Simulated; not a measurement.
TiZn$_{3}$: enthalpy against pressure

TiZn$_{3}$, Pm-3m, a = 3.855 Å. The structure is a COD entry; whether it is the stable form wasn't checked. The program: PBEsol, PAW, 420 eV, Γ-centred 10×10×10 mesh on 4 atoms, Gaussian smearing 0.10 eV; no spin polarisation. Cell and atoms are relaxed at each pressure, and no other structure is tried, so the rows at high pressure may lie past a change of phase. y is the enthalpy over the state at zero pressure; there V0 = 14.324 Å³/atom. The pressures are the targets, met within 0.08 GPa.

```
P (GPa) y (eV/atom)
   -1.0      -0.0898
    0.0       0.0000
    1.0       0.0890
    4.0       0.3516
   12.0            ?
   25.0       2.0537
   50.0       3.8784
   90.0       6.5220
```

Problem. Fit y = c1 P + c2 P² + c3 P³ to the other rows, say what c1 and c2 mean, and predict the missing value.

Solution. Least squares on the rows shown. y = 0.088015 P − 0.00025476 P² + 9.1119×10⁻⁷ P³. Since dH/dP = V, c1 is V0: 0.088015 eV/GPa × 160.2 = 14.100 Å³ against 14.324; c2 = −V0/(2B0) gives B0 = 173 GPa, where a Birch–Murnaghan fit to the volumes of the same runs (not shown) gives 115 GPa: a cubic over this range folds the higher terms into c2. At P = 12.0 the fit asked for gives 1.0211 eV/atom. The run gave 1.0250 eV/atom, so the fit is 0.0039 eV/atom too low, 0.059 % of the span of the series, against an rms of 0.0018 eV/atom on the fitted rows. With a term in P⁴ added, a fit to the same known rows predicts 1.0255 eV/atom, so most of the miss is curvature that the known rows already hold.

Spin polarisation was left out, and a magnetic state may lie lower. The mesh isn't the same in all rows (10×10×10, 12×12×12).

Run times: 8 of the runs behind this (inputs of 4 atoms) needed 7.8 to 32 s of wall time each (median 15 s), on one thread of Arm Neoverse V1 or Intel Xeon Platinum 8488C (Sapphire Rapids). Of these: PBEsol cell relaxation, 32 s. Launch command: `dft run input.yaml --threads 1 --pin off --max-ram 2560MiB --backend cpu --events-out ev --progress --plain --runs-dir out`. The hosts were shared with other jobs. The program was a development build.
